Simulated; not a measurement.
## Energy ranking of Ba2ZnP2 structures

Method: DFT PBE, scalar-relativistic, plane waves, PAW. Settings: cutoff 420 eV, Γ-centred meshes no coarser than 0.19 Å⁻¹ for metals and 0.3 Å⁻¹ for insulators (2π included), Gaussian smearing.

Temperature and zero-point effects are left out. Larger cells and other orderings weren't all tried, so the list isn't exhaustive. No run is spin-polarised.

| # | started from | space group | atoms | V (Å³/atom) | ΔE (meV/atom) | gap on mesh (eV) |
| --- | --- | --- | --- | --- | --- | --- |
| 1 | database cell | Ibam (No. 72) | 10 | 28.8 | 0 | 0.74 |
| 2 | sites of a reported Rb2PdC2 cell, changed | P-3m1 (No. 164) | 5 | 42.7 | 327 | 0.57 |

The lowest structure: Space group Ibam (No. 72), orthorhombic, a = 6.801 Å, b = 13.213 Å, c = 6.420 Å. Around Ba lie 2 Zn at 3.21 Å and 6 P at 3.32–3.46 Å (next Ba at 4.16 Å); around Zn lie 4 P at 2.52 Å, 4 Ba at 3.21 Å and 2 Zn at 3.21 Å; P has 2 Zn at 2.52 Å. Its energy against the elements is -0.938 eV/atom. Formation energies are uncorrected and refer to the lowest elemental structures computed at the same level.

```
Ba Zn P
1.0
    -3.40039    6.60636    3.21013
     3.40039   -6.60636    3.21013
     3.40039    6.60636   -3.21013
Ba Zn P
4 2 4
Direct
  0.36075 0.19398 0.55473
  0.63925 0.80602 0.44527
  0.13925 0.69398 0.83324
  0.86075 0.30602 0.16676
  0.25000 0.25000 0.00000
  0.75000 0.75000 0.00000
  0.10557 0.19919 0.30476
  0.89443 0.80081 0.69524
  0.39443 0.69919 0.09362
  0.60557 0.30081 0.90638
```

The second: Space group P-3m1 (No. 164), trigonal, a = 5.384 Å, c = 8.509 Å. Around Ba lie 3 P at 3.11 Å and 3 Zn at 3.89 Å; Zn is coordinated by 2 P at 2.22 Å; P is coordinated by 1 Zn at 2.22 Å.

Time and hardware: 8 of the runs behind this took 3.5 s to 3.9 min of wall time each (median 49 s), on 1 to 2 threads of Arm Neoverse V1 or Arm Neoverse V2 (where recorded). Launch command of the longest: `dft run input.yaml --threads 1 --pin off --max-ram 2560MiB --backend cpu --events-out ev --progress --plain --runs-dir out`. Some hosts were shared, so the times are rough. The program was a development build.
